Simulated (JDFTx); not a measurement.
# HgSe (F-43m) in JDFTx: settings compared, part 2 of 2

JDFTx 1.7.0 (patched build).

**4. Equation of state, LDA, 26.38 Å³/atom (volume scaled by 0.94)**

HgSe.in

```
lattice \
    0.0000000000     5.6256432119     5.6256432119 \
    5.6256432119     0.0000000000     5.6256432119 \
    5.6256432119     5.6256432119     0.0000000000
coords-type Cartesian
ion Hg     0.0000000000     0.0000000000     0.0000000000 1
ion Se     8.4384648178     8.4384648178     8.4384648178 1

ion-species pseudo/Hg.upf
ion-species pseudo/Se.upf
elec-cutoff 43 344
elec-ex-corr lda-PW
kpoint-folding 8 8 8
elec-smearing Fermi 0.0018374661
elec-n-bands 25
electronic-SCF nIterations 100 energyDiffThreshold 1e-09
electronic-minimize nIterations 30 energyDiffThreshold 1e-7
forces-output-coords Cartesian

dump-name run.$VAR
dump End Ecomponents EigStats BandEigs Kpoints Forces Stress ElecDensity Dtot KEdensity
```

Potentials or basis: PseudoDojo-SR-LDA-0.4.1-standard with smoothed tails.

Run with:

```
jdftx -c 1 -i HgSe.in -o HgSe.out
```

The run converged. Its results:

```
Free energy            : -7294.9585 eV
Pressure               : 3.5 GPa
Band gap on the k mesh : none (metal or under the smearing width)
```

**5. Equation of state, LDA, 26.94 Å³/atom (volume scaled by 0.96)**

HgSe.in, as its differences from that of step 4:

```diff
@@ -1,8 +1,8 @@
 lattice \
-    0.0000000000     5.6256432119     5.6256432119 \
-    5.6256432119     0.0000000000     5.6256432119 \
-    5.6256432119     5.6256432119     0.0000000000
+    0.0000000000     5.6652617230     5.6652617230 \
+    5.6652617230     0.0000000000     5.6652617230 \
+    5.6652617230     5.6652617230     0.0000000000
 coords-type Cartesian
 ion Hg     0.0000000000     0.0000000000     0.0000000000 1
-ion Se     8.4384648178     8.4384648178     8.4384648178 1
+ion Se     8.4978925845     8.4978925845     8.4978925845 1
```

Run with:

```
jdftx -c 1 -i HgSe.in -o HgSe.out
```

The run converged. Its results:

| Quantity | Value |
| --- | --- |
| Free energy | -7294.9781 eV |
| Pressure | 2.0 GPa |
| Band gap on the k mesh | none (metal or under the smearing width) |

**6. Equation of state, LDA, 27.51 Å³/atom (volume scaled by 0.98)**

HgSe.in, as its differences from that of step 5:

```diff
@@ -1,8 +1,8 @@
 lattice \
-    0.0000000000     5.6652617230     5.6652617230 \
-    5.6652617230     0.0000000000     5.6652617230 \
-    5.6652617230     5.6652617230     0.0000000000
+    0.0000000000     5.7043337281     5.7043337281 \
+    5.7043337281     0.0000000000     5.7043337281 \
+    5.7043337281     5.7043337281     0.0000000000
 coords-type Cartesian
 ion Hg     0.0000000000     0.0000000000     0.0000000000 1
-ion Se     8.4978925845     8.4978925845     8.4978925845 1
+ion Se     8.5565005922     8.5565005922     8.5565005922 1
```

Potentials or basis: PseudoDojo-SR-LDA-0.4.1-standard with smoothed tails.

Run with:

```
jdftx -c 1 -i HgSe.in -o HgSe.out
```

Results (log left out):

* Free energy: -7294.9877 eV
* Pressure: 0.7 GPa
* Band gap on the k mesh: none (metal or under the smearing width)

**7. Equation of state, LDA, 28.07 Å³/atom**

HgSe.in, as its differences from that of step 6:

```diff
@@ -1,8 +1,8 @@
 lattice \
-    0.0000000000     5.7043337281     5.7043337281 \
-    5.7043337281     0.0000000000     5.7043337281 \
-    5.7043337281     5.7043337281     0.0000000000
+    0.0000000000     5.7428776927     5.7428776927 \
+    5.7428776927     0.0000000000     5.7428776927 \
+    5.7428776927     5.7428776927     0.0000000000
 coords-type Cartesian
 ion Hg     0.0000000000     0.0000000000     0.0000000000 1
-ion Se     8.5565005922     8.5565005922     8.5565005922 1
+ion Se     8.6143165391     8.6143165391     8.6143165391 1
```

Run with:

```
jdftx -c 1 -i HgSe.in -o HgSe.out
```

Results (log left out):

* Free energy: -7294.9884 eV
* Pressure: -0.5 GPa
* Band gap on the k mesh: none (metal or under the smearing width)

**8. Equation of state, LDA, 28.63 Å³/atom (volume scaled by 1.02)**

HgSe.in, as its differences from that of step 7:

```diff
@@ -1,8 +1,8 @@
 lattice \
-    0.0000000000     5.7428776927     5.7428776927 \
-    5.7428776927     0.0000000000     5.7428776927 \
-    5.7428776927     5.7428776927     0.0000000000
+    0.0000000000     5.7809111038     5.7809111038 \
+    5.7809111038     0.0000000000     5.7809111038 \
+    5.7809111038     5.7809111038     0.0000000000
 coords-type Cartesian
 ion Hg     0.0000000000     0.0000000000     0.0000000000 1
-ion Se     8.6143165391     8.6143165391     8.6143165391 1
+ion Se     8.6713666557     8.6713666557     8.6713666557 1
```

Run with:

```
jdftx -c 1 -i HgSe.in -o HgSe.out
```

It converged, with:

| Quantity | Value |
| --- | --- |
| Free energy | -7294.9813 eV |
| Pressure | -1.5 GPa |
| Band gap on the k mesh | none (metal or under the smearing width) |

**9. Equation of state, LDA, 29.19 Å³/atom (volume scaled by 1.04)**

HgSe.in, as its differences from that of step 8:

```diff
@@ -1,8 +1,8 @@
 lattice \
-    0.0000000000     5.7809111038     5.7809111038 \
-    5.7809111038     0.0000000000     5.7809111038 \
-    5.7809111038     5.7809111038     0.0000000000
+    0.0000000000     5.8184505394     5.8184505394 \
+    5.8184505394     0.0000000000     5.8184505394 \
+    5.8184505394     5.8184505394     0.0000000000
 coords-type Cartesian
 ion Hg     0.0000000000     0.0000000000     0.0000000000 1
-ion Se     8.6713666557     8.6713666557     8.6713666557 1
+ion Se     8.7276758091     8.7276758091     8.7276758091 1
```

Potentials or basis: PseudoDojo-SR-LDA-0.4.1-standard with smoothed tails.

Run with:

```
jdftx -c 1 -i HgSe.in -o HgSe.out
```

The run converged. Its results:

```
Free energy            : -7294.9673 eV
Pressure               : -2.5 GPa
Band gap on the k mesh : none (metal or under the smearing width)
```

**10. Equation of state, LDA, 29.75 Å³/atom (volume scaled by 1.06)**

HgSe.in, as its differences from that of step 9:

```diff
@@ -1,8 +1,8 @@
 lattice \
-    0.0000000000     5.8184505394     5.8184505394 \
-    5.8184505394     0.0000000000     5.8184505394 \
-    5.8184505394     5.8184505394     0.0000000000
+    0.0000000000     5.8555117330     5.8555117330 \
+    5.8555117330     0.0000000000     5.8555117330 \
+    5.8555117330     5.8555117330     0.0000000000
 coords-type Cartesian
 ion Hg     0.0000000000     0.0000000000     0.0000000000 1
-ion Se     8.7276758091     8.7276758091     8.7276758091 1
+ion Se     8.7832675996     8.7832675996     8.7832675996 1
```

Run with:

```
jdftx -c 1 -i HgSe.in -o HgSe.out
```

The run converged. Its results:

| Property | Result |
| --- | --- |
| Free energy | -7294.9472 eV |
| Pressure | -3.3 GPa |
| Band gap on the k mesh | none (metal or under the smearing width) |

**11. Equation of state, LDA**

Potentials or basis: PseudoDojo-SR-LDA-0.4.1-standard with smoothed tails.

This step only gathers the single runs of the series.

Results:

```yaml
Equilibrium_volume: 27.83 Å³/atom
Bulk_modulus: 58 GPa
Pressure_derivative_of_the_bulk_modulus: 5.0
```

Energy against volume, from the lowest point:
```csv
volume (Å³/atom),energy (meV/atom)
26.383,14.92
26.944,5.16
27.505,0.37
28.067,0.00
28.628,3.54
29.189,10.53
29.751,20.60
```

The run has no spin-orbit coupling, so splittings on Hg are missing. LDA usually gives volumes a few per cent too small.

**12. The reference run**

An earlier run on the cell as given: functional PBEsol; potentials or basis PseudoDojo-SR-PBEsol-0.4.1-standard with smoothed tails; cutoff 1170 eV; density cutoff 9361 eV; k mesh 8 × 8 × 8; occupations fermi-dirac, width 0.05 eV; no spin polarisation.

- Pressure: 1.4 GPa
- Band gap on the k mesh: none (metal or under the smearing width)

**13. Comparison with measurements**

Step 11. Against the measured bulk modulus of HgSe, 51.6 GPa (quoted in “The pseudo-binary mercury chalcogenide alloy HgSe0.7S0.3 at high pressure: a mechanism of the zinc blende/cinnabar reconstructive phase transition”, 2002, arxiv:cond-mat/0209548), the calculated 58 GPa is off by +12.6 %. The fit is for a static lattice scaled at fixed shape and fixed fractional positions.
